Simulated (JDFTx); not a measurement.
## ZrH2 under changes of volume

One of the cells (9.323 Å³/atom); the others are scaled copies at fixed shape and fractional positions:

```
CELL_PARAMETERS angstrom
0.00000 2.40923 2.40923
2.40923 0.00000 2.40923
2.40923 2.40923 0.00000
ATOMIC_POSITIONS crystal
Zr 0.00000 0.00000 0.00000
H 0.25000 0.25000 0.25000
H 0.75000 0.75000 0.75000
```

The cell is a database's computed one.

| Property | Result |
| --- | --- |
| Program | JDFTx 1.7.0 (patched build) |
| Functional | PBE |
| Potentials or basis | PseudoDojo-SR-PBE-0.5-standard |
| Cutoff | 980 eV |
| Density cutoff | 7837 eV |
| k mesh | 10 × 10 × 10 |
| Occupations | fermi-dirac, width 0.05 eV |
| Spin | no spin polarisation |

| volume (Å³/atom) | energy over the lowest point (meV/atom) | pressure (GPa) |
| --- | --- | --- |
| 8.763 | ? | ? |
| 8.950 | 4.57 | 4.9 |
| 9.136 | 0.61 | 1.9 |
| 9.323 | 0.00 | -0.8 |
| 9.509 | 2.42 | -3.3 |
| 9.696 | 7.60 | -5.5 |
| 9.882 | 15.25 | -7.6 |

What does the run at 8.763 Å³/atom give?

Energy over the lowest point 12.24 meV/atom; pressure 8.3 GPa.

Worked out: A Birch-Murnaghan fit of order 3 (a polynomial in V^(-2/3)) to the other rows has its minimum at 9.26 Å³/atom with B0 = V·E''(V) = 134 GPa and B' = 3.9. It gives 12.26 meV/atom at 8.763 Å³/atom, against the run's 12.24, and -dE/dV = 8.3 GPa, against 8.3.

Energies are extrapolated to zero smearing.

Run times: 7 timed runs behind this (PBE equation of state; inputs of 3 atoms) took 38 to 39 s of wall time each (median 38 s), on one thread of Arm Neoverse V2. Launch command: `jdftx -c 1 -i ZrH2.in -o ZrH2.out`. The hosts were shared with other jobs, which can slow a run.
